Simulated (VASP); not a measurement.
# Ni (Fm-3m) in VASP: reference runs, part 3 of 3

VASP 6.6.1.

**11. Single point, PBE, collinear spin, ferromagnetic start**

The input, INCAR:

```
PREC = Accurate ; ENCUT = 520
EDIFF = 1E-7 ; ISMEAR = -1
SIGMA = 0.05 ; LREAL = F
LASPH = T ; NELM = 120
ALGO = Normal ; ISIF = 2
LWAVE = F ; LCHARG = F
ISPIN = 2 ; MAGMOM = 1
LORBIT = 11 ; LMAXMIX = 4
GGA = PE ; NBANDS = 15
```

The input, KPOINTS:

```
Automatic mesh
0
Gamma
  13 13 13
```

The input, POSCAR:

```
Ni
1.0
    0.0000000000      1.7375729330      1.7375729330
    1.7375729330      0.0000000000      1.7375729330
    1.7375729330      1.7375729330      0.0000000000
Ni
1
Direct
    0.0000000000      0.0000000000      0.0000000000
```

Potentials or basis: VASP PAW PBE potentials, release 64 (Ni).

On the command line:

```bash
$ cat potpaw_PBE.64/Ni/POTCAR > POTCAR
$ mpirun -np 1 vasp_std > vasp.out
```

OUTCAR:

```text
PREC = Accurate
   ENCUT = 520
   EDIFF = 1E-7
   ISMEAR = -1
   LREAL = F
   LASPH = T
   NELM = 120
   ISIF = 2
   ISPIN = 2
   LORBIT = 11
   GGA = PE

 ion  position               nearest neighbor table
   1  0.000  0.000  0.000-

  LATTYP: Found a face centered cubic cell.
 ALAT       =     3.4751458660

  Lattice vectors:

 A1 = (   0.0000000000,   1.7375729330,   1.7375729330)
 A2 = (   1.7375729330,   0.0000000000,   1.7375729330)
 A3 = (   1.7375729330,   1.7375729330,   0.0000000000)

Analysis of symmetry for initial positions (statically):
=====================================================================
 Subroutine PRICEL returns:
 Original cell was already a primitive cell.

 Routine SETGRP: Setting up the symmetry group for a
 face centered cubic supercell.

 Subroutine GETGRP returns: Found 48 space group operations
[... 9 lines left out ...]

 Routine SETGRP: Setting up the symmetry group for a
 face centered cubic supercell.

 Subroutine GETGRP returns: Found 48 space group operations
[... 9 lines left out ...]

[... 1627 lines left out ...]
     10      31.8832      0.00000
     11      38.2259      0.00000
     12      50.1574      0.00000
     13      51.0550      0.00000
     14      56.7288      0.00000
     15      58.5382      0.00000

 [... further k-points ...]

------------------------ aborting loop because EDIFF is reached ----------------------------------------

 total charge

# of ion       s       p       d       tot
------------------------------------------
    1        0.513   0.531   8.332   9.377

 magnetization (x)

# of ion       s       p       d       tot
------------------------------------------
    1       -0.006  -0.024   0.661   0.631

  FORCE on cell =-STRESS in cart. coord.  units (eV):
  Direction    XX          YY          ZZ          XY          YZ          ZX
  --------------------------------------------------------------------------------------
  -------------------------------------------------------------------------------------
  Total        0.5181681      0.5181681      0.5181681     -0.0000000      0.0000000     -0.0000000
  in kB       79.1265275     79.1265275     79.1265275     -0.0000000      0.0000000     -0.0000000
  external PRESSURE =      79.1265275 kB  Pullay stress =       0.0000000 kB

 VOLUME and BASIS-vectors are now :
 -----------------------------------------------------------------------------
  energy-cutoff  :      520.00
  volume of cell :       10.49
      direct lattice vectors                 reciprocal lattice vectors
     0.000000000  1.737572933  1.737572933    -0.287757705  0.287757705  0.287757705
     1.737572933  0.000000000  1.737572933     0.287757705 -0.287757705  0.287757705
     1.737572933  1.737572933  0.000000000     0.287757705  0.287757705 -0.287757705

 POSITION                                       TOTAL-FORCE (eV/Angst)
 -----------------------------------------------------------------------------------
      0.00000      0.00000      0.00000         0.000000      0.000000      0.000000
 -----------------------------------------------------------------------------------
    total drift:                                0.000000     -0.000000     -0.000000

  FREE ENERGIE OF THE ION-ELECTRON SYSTEM (eV)
  ---------------------------------------------------
  free  energy   TOTEN  =        -5.4706688747 eV

  energy  without entropy=       -5.4579575578  energy(sigma->0) =       -5.46431322

 total charge

# of ion       s       p       d       tot
------------------------------------------
    1        0.513   0.531   8.332   9.377

 magnetization (x)

# of ion       s       p       d       tot
------------------------------------------
    1       -0.006  -0.024   0.661   0.631
```

OSZICAR:

```text
N       E                     dE             d eps       ncg     rms          rms(c)
DAV:   1     0.326690072064E+02    0.32669E+02   -0.41339E+03  5423   0.859E+02
DAV:   2    -0.510893342930E+01   -0.37778E+02   -0.35254E+02  5656   0.163E+02
DAV:   3    -0.647819985809E+01   -0.13693E+01   -0.13562E+01  6202   0.302E+01
DAV:   4    -0.648596876774E+01   -0.77689E-02   -0.77677E-02  6161   0.217E+00
DAV:   5    -0.648605819817E+01   -0.89430E-04   -0.89429E-04  6360   0.203E-01    0.103E+01
DAV:   6    -0.577404644545E+01    0.71201E+00   -0.12568E+01  7301   0.395E+01    0.560E+00
DAV:   7    -0.548961961562E+01    0.28443E+00   -0.20668E+00  6696   0.144E+01    0.204E+00
DAV:   8    -0.547337416745E+01    0.16245E-01   -0.24115E-02  6552   0.111E+00    0.957E-01
DAV:   9    -0.547109902713E+01    0.22751E-02   -0.17011E-03  8366   0.247E-01    0.248E-01
DAV:  10    -0.547068283101E+01    0.41620E-03   -0.31713E-04  8329   0.899E-02    0.378E-02
DAV:  11    -0.547066801158E+01    0.14819E-04   -0.26971E-05  7765   0.299E-02    0.318E-02
DAV:  12    -0.547066889133E+01   -0.87975E-06   -0.12970E-06  7175   0.759E-03    0.364E-03
DAV:  13    -0.547066887469E+01    0.16634E-07   -0.64978E-08  5236   0.252E-03
   1 F= -.54706689E+01 E0= -.54643132E+01  d E =-.127113E-01  mag=     0.6232
```

It took 17 s on 1 thread of Intel Xeon Platinum 8488C (Sapphire Rapids), shared host; peak memory 0.13 GiB.

What came out:

- Free energy: -5.4707 eV
- Pressure: 7.9 GPa
- Band gap on the k mesh: none (metal or under the smearing width)
- Net moment: 0.62 μB per cell
- Site moments: Ni +0.63 μB
- Valence electrons inside the program's atomic spheres: Ni 9.38

Levels at points of the mesh, in eV from the Fermi level:
Spin up:
| k point | band 1 | band 2 | band 3 | band 4 | band 5 | band 6 | band 7 | band 8 | band 9 | band 10 |
| --- | --- | --- | --- | --- | --- | --- | --- | --- | --- | --- |
| (0.00, 0.00, 0.00) | -9.27 | -2.53 | -2.53 | -2.53 | -1.29 | -1.29 | 24.02 | 28.17 | 28.17 | 28.17 |
Spin down:
| k point | band 2 | band 3 | band 4 | band 5 | band 6 | band 7 | band 8 | band 9 |
| --- | --- | --- | --- | --- | --- | --- | --- | --- |
| (0.00, 0.00, 0.00) | -1.78 | -1.78 | -1.78 | -0.71 | -0.71 | 23.88 | 28.16 | 28.16 |

**12. Single point, PBE, collinear spin, ferromagnetic start (cell strained at random at fixed volume)**

The input, INCAR:

```
ALGO = Normal
EDIFF = 1E-7
ENCUT = 520
GGA = PE
ISIF = 2
ISMEAR = -1
ISPIN = 2
LASPH = True
LCHARG = False
LMAXMIX = 4
LORBIT = 11
LREAL = False
LWAVE = False
MAGMOM = 1
NBANDS = 15
NELM = 120
PREC = Accurate
SIGMA = 0.05
```

The input, KPOINTS:

```
k-points
0
Gamma
  13 13 13
```

The input, POSCAR:

```
Ni
1.0
    0.0165500000      1.7572510000      1.7682390000
    1.7191180000      0.0163320000      1.7684570000
    1.7144740000      1.7528250000      0.0209760000
Ni
1
Direct
    0.0065090000      0.0114400000     -0.0328950000
```

Potentials or basis: VASP PAW PBE potentials, release 64 (Ni).

On the command line:

```bash
$ cat potpaw_PBE.64/Ni/POTCAR > POTCAR
$ mpirun -np 1 vasp_std > vasp.out
```

OUTCAR:

```text
EDIFF = 1E-7
   ENCUT = 520
   GGA = PE
   ISIF = 2
   ISMEAR = -1
   ISPIN = 2
   LASPH = True
   LORBIT = 11
   LREAL = False
   NELM = 120
   PREC = Accurate

 ion  position               nearest neighbor table
   1  0.007  0.011  0.967-

  Warning from LATTYP: Got some problem with cell dimensions!
  Tried to take original basis but could not verify dimensions!
  LATTYP: Found a triclinic cell.
 ALAT       =     2.4663887757
 B/A-ratio  =     1.3854784379
 C/A-ratio  =     0.9988523685
[... 1697 lines left out ...]
  -------------------------------------------------------------------------------------
  Total        0.6528223      0.4872911      0.4342077     -0.0729873     -0.1025919     -0.1239463
  in kB       99.6888009     74.4114728     66.3054053    -11.1454774    -15.6662320    -18.9271330
  external PRESSURE =      80.1352263 kB  Pullay stress =       0.0000000 kB

 VOLUME and BASIS-vectors are now :
 -----------------------------------------------------------------------------
  energy-cutoff  :      520.00
  volume of cell :       10.49
      direct lattice vectors                 reciprocal lattice vectors
     0.016550000  1.757251000  1.768239000    -0.295410483  0.285542057  0.284531660
     1.719118000  0.016332000  1.768457000     0.291893560 -0.288910265  0.284382945
     1.714474000  1.752825000  0.020976000     0.293436687  0.286936469 -0.287899868

 POSITION                                       TOTAL-FORCE (eV/Angst)
 -----------------------------------------------------------------------------------
      1.67785      1.70679      0.05203         0.000000      0.000000      0.000000
 -----------------------------------------------------------------------------------
    total drift:                                0.000002      0.000017     -0.000045

  FREE ENERGIE OF THE ION-ELECTRON SYSTEM (eV)
  ---------------------------------------------------
  free  energy   TOTEN  =        -5.4673374166 eV

  energy  without entropy=       -5.4546539528  energy(sigma->0) =       -5.46099568

 total charge

# of ion       s       p       d       tot
------------------------------------------
    1        0.514   0.531   8.332   9.377

 magnetization (x)

# of ion       s       p       d       tot
------------------------------------------
    1       -0.006  -0.024   0.661   0.631
```

Wall time 3.7 min (1 thread of Intel Xeon Platinum 8488C (Sapphire Rapids), shared host); peak memory 0.34 GiB.

Results:

| Item | Value |
| --- | --- |
| Free energy | -5.4673 eV |
| Pressure | 8.0 GPa |
| Band gap on the k mesh | none (metal or under the smearing width) |
| Net moment | 0.62 μB per cell |
| Site moments | Ni +0.63 μB |
| Valence electrons inside the program's atomic spheres | Ni 9.38 |

Levels at points of the mesh, in eV from the Fermi level:
Spin up:
| k point | band 2 | band 3 | band 4 | band 5 | band 6 | band 7 | band 8 | band 9 |
| --- | --- | --- | --- | --- | --- | --- | --- | --- |
| (0.00, 0.00, 0.00) | -2.63 | -2.54 | -2.41 | -1.38 | -1.20 | 24.01 | 27.66 | 28.35 |
Spin down:
```
           k point  band 2  band 3  band 4  band 5  band 6  band 7  band 8  band 9
(0.00, 0.00, 0.00)   -1.88   -1.79   -1.67   -0.79   -0.62   23.87   27.63   28.33
```

**13. Equation of state, PBE, collinear spin, ferromagnetic start, 9.86 Å³/atom (volume scaled by 0.94)**

The input, INCAR:

```
PREC = Accurate
ENCUT = 520
EDIFF = 1E-7
ISMEAR = -1
SIGMA = 0.05
LREAL = F
LASPH = T
NELM = 120
ALGO = Normal
ISIF = 2
LWAVE = F
LCHARG = F
ISPIN = 2
MAGMOM = 1
LORBIT = 11
LMAXMIX = 4
GGA = PE
NBANDS = 15
```

The input, KPOINTS:

```
regular mesh
0
Gamma
  13 13 13
```

The input, POSCAR:

```
Ni
1.0
    0.0000000000      1.7021023080      1.7021023080
    1.7021023080      0.0000000000      1.7021023080
    1.7021023080      1.7021023080      0.0000000000
Ni
1
Direct
    0.0000000000      0.0000000000      0.0000000000
```

On the command line:

```bash
$ cat potpaw_PBE.64/Ni/POTCAR > POTCAR
$ mpirun -np 1 vasp_std > vasp.out
```

It took 21 s on 1 thread of Intel Xeon Platinum 8488C (Sapphire Rapids), shared host; peak memory 0.13 GiB.

It converged, with:

| Property | Result |
| --- | --- |
| Free energy | -5.4084 eV |
| Pressure | 24.7 GPa |
| Band gap on the k mesh | none (metal or under the smearing width) |
| Net moment | 0.62 μB per cell |
| Site moments | Ni +0.62 μB |
| Valence electrons inside the program's atomic spheres | Ni 9.50 |

**14. Equation of state, PBE, collinear spin, ferromagnetic start, 10.07 Å³/atom (volume scaled by 0.96)**

The input, INCAR:

```
SYSTEM = Ni
  ALGO = Normal
  EDIFF = 1E-7
  ENCUT = 520
  GGA = PE
  ISIF = 2
  ISMEAR = -1
  ISPIN = 2
  LASPH = .True.
  LCHARG = .False.
  LMAXMIX = 4
  LORBIT = 11
  LREAL = .False.
  LWAVE = .False.
  MAGMOM = 1
  NBANDS = 15
  NELM = 120
  PREC = Accurate
  SIGMA = 0.05
```

The input, KPOINTS:

```
k-points
0
Gamma
  13 13 13
  0 0 0
```

The input, POSCAR:

```
Ni
1.0
    0.0000000000      1.7140893390      1.7140893390
    1.7140893390      0.0000000000      1.7140893390
    1.7140893390      1.7140893390      0.0000000000
Ni
1
Direct
    0.0000000000      0.0000000000      0.0000000000
```

On the command line:

```bash
$ cat potpaw_PBE.64/Ni/POTCAR > POTCAR
$ mpirun -np 1 vasp_std > vasp.out
```

It took 18 s on 1 thread of Intel Xeon Platinum 8488C (Sapphire Rapids), shared host; peak memory 0.13 GiB.

It converged, with:

```yaml
Free_energy: -5.4366 eV
Pressure: 18.5 GPa
Band_gap_on_the_k_mesh: none (metal or under the smearing width)
Net_moment: 0.62 μB per cell
Site_moments: Ni +0.62 μB
Valence_electrons_inside_the_program's_atomic_spheres: Ni 9.46
```

**15. Equation of state, PBE, collinear spin, ferromagnetic start, 10.28 Å³/atom (volume scaled by 0.98)**

The input, INCAR:

```
SYSTEM = Ni
PREC     = Accurate       ! precision mode
ENCUT    = 520            ! plane-wave cutoff, eV
EDIFF    = 1E-7           ! SCF threshold, eV
ISMEAR   = -1             ! smearing method
SIGMA    = 0.05           ! smearing width, eV
LREAL    = .FALSE.        ! projectors in reciprocal space
LASPH    = .TRUE.         ! aspherical terms in the spheres
NELM     = 150            ! most SCF steps
ALGO     = Normal         ! electronic algorithm
ISIF     = 2              ! what is computed and relaxed
LWAVE    = .FALSE.        ! write WAVECAR
LCHARG   = .FALSE.        ! write CHGCAR
ISPIN    = 2              ! spin polarisation
MAGMOM   = 1              ! initial moments
LORBIT   = 11             ! projections on sites
LMAXMIX  = 4              ! l up to which the mixer works
GGA      = PE             ! functional
NBANDS   = 15             ! bands
```

The input, KPOINTS:

```
Automatic mesh
0
G
  13 13 13
  0 0 0
```

The input, POSCAR:

```
Ni
1.0
    0.0000000000      1.7259110183      1.7259110183
    1.7259110183      0.0000000000      1.7259110183
    1.7259110183      1.7259110183      0.0000000000
Ni
1
Direct
    0.0000000000      0.0000000000      0.0000000000
```

Potentials or basis: VASP PAW PBE potentials, release 64 (Ni).

On the command line:

```bash
$ cat potpaw_PBE.64/Ni/POTCAR > POTCAR
$ mpirun -np 1 vasp_std > vasp.out
```

Wall time 21 s (1 thread of Intel Xeon Platinum 8488C (Sapphire Rapids), shared host); peak memory 0.13 GiB.

The run converged. Its results:

| Item | Value |
| --- | --- |
| Free energy | -5.4571 eV |
| Pressure | 12.9 GPa |
| Band gap on the k mesh | none (metal or under the smearing width) |
| Net moment | 0.62 μB per cell |
| Site moments | Ni +0.63 μB |
| Valence electrons inside the program's atomic spheres | Ni 9.42 |

**16. Equation of state, PBE, collinear spin, ferromagnetic start, 10.70 Å³/atom (volume scaled by 1.02)**

The input, INCAR:

```
PREC = Accurate ; ENCUT = 520
EDIFF = 1E-7 ; ISMEAR = -1
SIGMA = 0.05 ; LREAL = False
LASPH = True ; NELM = 120
ALGO = Normal ; ISIF = 2
LWAVE = False ; LCHARG = False
ISPIN = 2 ; MAGMOM = 1
LORBIT = 11 ; LMAXMIX = 4
GGA = PE ; NBANDS = 15
```

The input, KPOINTS:

```
regular mesh
0
Gamma
  13 13 13
```

The input, POSCAR:

```
Ni
1.0
    0.0000000000      1.7490803739      1.7490803739
    1.7490803739      0.0000000000      1.7490803739
    1.7490803739      1.7490803739      0.0000000000
Ni
1
Direct
    0.0000000000      0.0000000000      0.0000000000
```

On the command line:

```bash
$ cat potpaw_PBE.64/Ni/POTCAR > POTCAR
$ mpirun -np 1 vasp_std > vasp.out
```

Wall time 18 s (1 thread of Intel Xeon Platinum 8488C (Sapphire Rapids), shared host); peak memory 0.13 GiB.

Results (log left out):

```yaml
Free_energy: -5.4781 eV
Pressure: 3.5 GPa
Band_gap_on_the_k_mesh: none (metal or under the smearing width)
Net_moment: 0.62 μB per cell
Site_moments: Ni +0.63 μB
Valence_electrons_inside_the_program's_atomic_spheres: Ni 9.34
```

**17. Equation of state, PBE, collinear spin, ferromagnetic start, 10.91 Å³/atom (volume scaled by 1.04)**

The input, INCAR:

```
PREC = Accurate
ENCUT = 520
EDIFF = 1E-7
ISMEAR = -1
SIGMA = 0.05
LREAL = False
LASPH = True
NELM = 120
ALGO = Normal
ISIF = 2
LWAVE = False
LCHARG = False
ISPIN = 2
MAGMOM = 1
LORBIT = 11
LMAXMIX = 4
GGA = PE
NBANDS = 15
```

The input, KPOINTS:

```
Automatic mesh
0
Gamma
  13 13 13
```

The input, POSCAR:

```
Ni
1.0
    0.0000000000      1.7604383569      1.7604383569
    1.7604383569      0.0000000000      1.7604383569
    1.7604383569      1.7604383569      0.0000000000
Ni
1
Direct
    0.0000000000      0.0000000000      0.0000000000
```

On the command line:

```bash
$ cat potpaw_PBE.64/Ni/POTCAR > POTCAR
$ mpirun -np 1 vasp_std > vasp.out
```

Wall time 23 s (1 thread of Intel Xeon Platinum 8488C (Sapphire Rapids), shared host); peak memory 0.14 GiB.

The run converged. Its results:

```
Free energy                                           : -5.4800 eV
Pressure                                              : -0.5 GPa
Band gap on the k mesh                                : none (metal or under the smearing width)
Net moment                                            : 0.63 μB per cell
Site moments                                          : Ni +0.64 μB
Valence electrons inside the program's atomic spheres : Ni 9.30
```

**18. Equation of state, PBE, collinear spin, ferromagnetic start, 11.12 Å³/atom (volume scaled by 1.06)**

The input, INCAR:

```
ALGO = Normal ; EDIFF = 1E-7
ENCUT = 520 ; GGA = PE
ISIF = 2 ; ISMEAR = -1
ISPIN = 2 ; LASPH = True
LCHARG = False ; LMAXMIX = 4
LORBIT = 11 ; LREAL = False
LWAVE = False ; MAGMOM = 1
NBANDS = 15 ; NELM = 150
PREC = Accurate ; SIGMA = 0.05
```

The input, KPOINTS:

```
k-points
0
Gamma
  13 13 13
```

The input, POSCAR:

```
Ni
1.0
    0.0000000000      1.7716516424      1.7716516424
    1.7716516424      0.0000000000      1.7716516424
    1.7716516424      1.7716516424      0.0000000000
Ni
1
Direct
    0.0000000000      0.0000000000      0.0000000000
```

Potentials or basis: VASP PAW PBE potentials, release 64 (Ni).

On the command line:

```bash
$ cat potpaw_PBE.64/Ni/POTCAR > POTCAR
$ mpirun -np 1 vasp_std > vasp.out
```

It took 23 s on 1 thread of Intel Xeon Platinum 8488C (Sapphire Rapids), shared host; peak memory 0.14 GiB.

It converged, with:

| Item | Value |
| --- | --- |
| Free energy | -5.4770 eV |
| Pressure | -4.0 GPa |
| Band gap on the k mesh | none (metal or under the smearing width) |
| Net moment | 0.63 μB per cell |
| Site moments | Ni +0.64 μB |
| Valence electrons inside the program's atomic spheres | Ni 9.27 |

**19. Equation of state, PBE, collinear spin, ferromagnetic start**

This step only gathers the single runs of the series.

What came out:

```yaml
Equilibrium_volume: 10.88 Å³/atom
Bulk_modulus: 197 GPa
Pressure_derivative_of_the_bulk_modulus: 4.9
```

Energy against volume, from the lowest point:
```csv
volume (Å³/atom),energy (meV/atom)
9.862,71.59
10.072,43.38
10.282,22.90
10.492,9.33
10.702,1.91
10.912,0.00
11.122,2.99
```

**20. The runs side by side**

| task | cell | gap on the mesh (eV) | pressure (GPa) | moment (μB) |
| --- | --- | --- | --- | --- |
| single point | as given | none | 7.9 | 0.62 |
| single point | cell strained at random at fixed volume | none | 8.0 | 0.62 |
| equation of state | as given | - | - | - |

Alike in all rows: level PBE; potentials or basis VASP PAW PBE potentials, release 64 (Ni); spin collinear, ferromagnetic start; k mesh 13 × 13 × 13; cutoff (eV) 520; smearing fermi-dirac 0.05 eV.

Absolute energies hang on the potentials; compare differences alone.
